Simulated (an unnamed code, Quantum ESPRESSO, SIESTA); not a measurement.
**Programs and potentials compared: the equilibrium volume of 12 crystals**

The same calculation (PBEsol, Γ-centred k mesh with a spacing near 0.25 Å⁻¹, Fermi-Dirac smearing of 0.05 eV, no spin-orbit coupling) was run on each cell with:

- A: Quantum ESPRESSO, GBRV 1.5 PBEsol, cutoffs 612 to 925 eV
- B: unnamed-code LAPW, all-electron LAPW, scalar-relativistic
- C: SIESTA, PseudoDojo 0.4 standard (PBEsol files), converted to PSML, in atomic orbitals (DZP)

Volumes are energy minima over scaled cells at fixed shape and fractions. Among the elements in a form other than the usual one at room conditions: Ge. Not every cell is the stable form of its formula. Spin polarisation and spin-orbit coupling are off unless named.

| crystal | A (Å³/atom) | B (Å³/atom) | C (Å³/atom) |
| --- | --- | --- | --- |
| SiO2 (P4_2/mnm, 6 atoms) | 7.882 | 7.869 | 7.928 |
| SnO2 (P4_2/mnm, 6 atoms) | 12.215 | 12.189 | 12.562 |
| BaTiO3 (R3m, 5 atoms) | 12.833 | 12.746 | 12.910 |
| SrNbO3 (Pm-3m) | 12.979 | 12.964 | 13.236 |
| BaZrO3 (Pm-3m) | 14.666 | 14.612 | 14.876 |
| La2O3 (P-3m1, 5 atoms) | 16.043 | 15.997 | 16.788 |
| TiAs (P6_3/mmc, 4 atoms) | 17.218 | 17.159 | 17.405 |
| SnO (P4/nmm, 4 atoms) | 17.698 | 17.662 | 18.209 |
| MoS2 (R3m, 3 atoms) | 17.747 | 17.769 | 18.104 |
| KF (Fm-3m) | 18.681 | 18.677 | 18.387 |
| Ge (P6_3/mmc, 4 atoms) | 22.799 | 22.819 | 23.235 |
| CdS (P6_3mc, 4 atoms) | 24.841 | 24.717 | 24.806 |

Against the all-electron result, the mean absolute deviation is A 0.26, C 2.01 %. The largest single deviation is +4.94 %, for La2O3 in C. The figures use the values as printed. The all-electron reference has errors of its own basis, so a deviation may be partly its. The functional is the same throughout, so these differences measure potentials, basis sets and numerical settings.

Wall times with 2 to 6 atoms in the input: PBEsol equation of state in the unnamed code (12 runs), 34 s to 5.6 min each on 1 to 4 threads. They ran on various AMD EPYC, Arm Neoverse and Intel Xeon processors. The hosts were shared, so the times are rough. The unnamed code was a development build. Quantum ESPRESSO was version 7.5.
